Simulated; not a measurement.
## Computed properties of YbSn

```
CELL_PARAMETERS angstrom
3.50725 0.00000 0.00000
0.00000 3.50725 0.00000
0.00000 0.00000 4.40000
ATOMIC_POSITIONS crystal
Yb 0.50000 0.50000 0.50000
Sn 0.00000 0.00000 0.00000
```

Atoms are numbered in the order listed.

The cell is COD entry 1541076, as deposited and not checked against the literature; nothing was relaxed.

Semilocal functionals without a Hubbard term describe localised f shells poorly; where the shell is localised, the real material differs.

No spin–orbit coupling, which matters for the heavy atoms here.

Methods: DFT, PBE, all-electron LAPW, scalar-relativistic; DFT, PBE, PAW with the program's default frozen-core files, scalar-relativistic.

For LAPW: a Γ-centred 12×12×9 k mesh, Fermi–Dirac smearing of 0.08 eV, basis error target 1 meV/atom, no spin polarisation. PAW takes a cutoff of 420 eV at this cell. The runs share mesh, smearing and spin set-up. Values come from LAPW unless marked.

```
Band gap        : none: bands cross the Fermi level, a metal
Volume per atom : 27.06 Å³
```

Task: Predict this quantity. Bader charges (from the PAW run).

Result: Yb1 +1.14, Sn2 -1.14 e.

Task: Predict this quantity. Löwdin charges (with 0.03 e of the cell spilling out of the atomic basis, so their sizes and signs hang on that basis).

Result: Yb1 -0.08, Sn2 0.11 e.

Task: Pressure at this cell: what does the calculation give?

Result: 1.3 kbar.

Task: Predict this quantity. Density of states at the Fermi level (0.2 eV bin).

Result: 1.38 states/eV per cell.

Task: Predict this quantity. Stress xx, yy, zz (compression positive).

Result: -0.15, -0.15, 0.70 GPa.

Run times: of two timed runs behind this (inputs of 2 atoms), the shorter took 11 s of wall time and the longer 27 s, on one thread (processor not recorded). The program was a development build.
